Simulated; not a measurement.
# TePtSe under strain

Method: DFT PBEsol, scalar-relativistic, plane waves, PAW. Run with 420 eV cutoff, 12×12×8 k-mesh, Gaussian smearing of 0.10 eV, no spin polarisation.

Reference structure (relaxed):

```
CELL_PARAMETERS angstrom
3.91243 0.00000 0.00000
-1.95621 3.38826 0.00000
0.00000 0.00000 4.94723
ATOMIC_POSITIONS crystal
Te 0.00000 0.00000 0.26904
Pt 0.33333 0.66667 0.99048
Se 0.66667 0.33333 0.74047
```

Deformation: biaxial strain in the a-b plane, with the length and tilt of c and the atoms relaxed, all within the symmetry that the strain leaves. Energies are extrapolated to zero smearing. Stress is positive in compression, on the Cartesian axes of the cell above.

Spin–orbit coupling is left out, which can shift energies with elements as heavy as these.

Strains computed: -2.0, +2.0 %.

(1) At which strain does the energy stand 9.6 meV/atom over the relaxed crystal with σxx = -3.45, σyy = -3.45, σzz = 0.00 GPa?

Results:

(1) +2.0 %.

Wall time of the runs with 3 atoms in the input, where recorded: PBEsol single point, 21 s; PBEsol cell relaxation (2 runs), 4.7 to 4.8 min each. They ran on one thread (processor not recorded). Each time covers all that its run computed. The program was a development build.
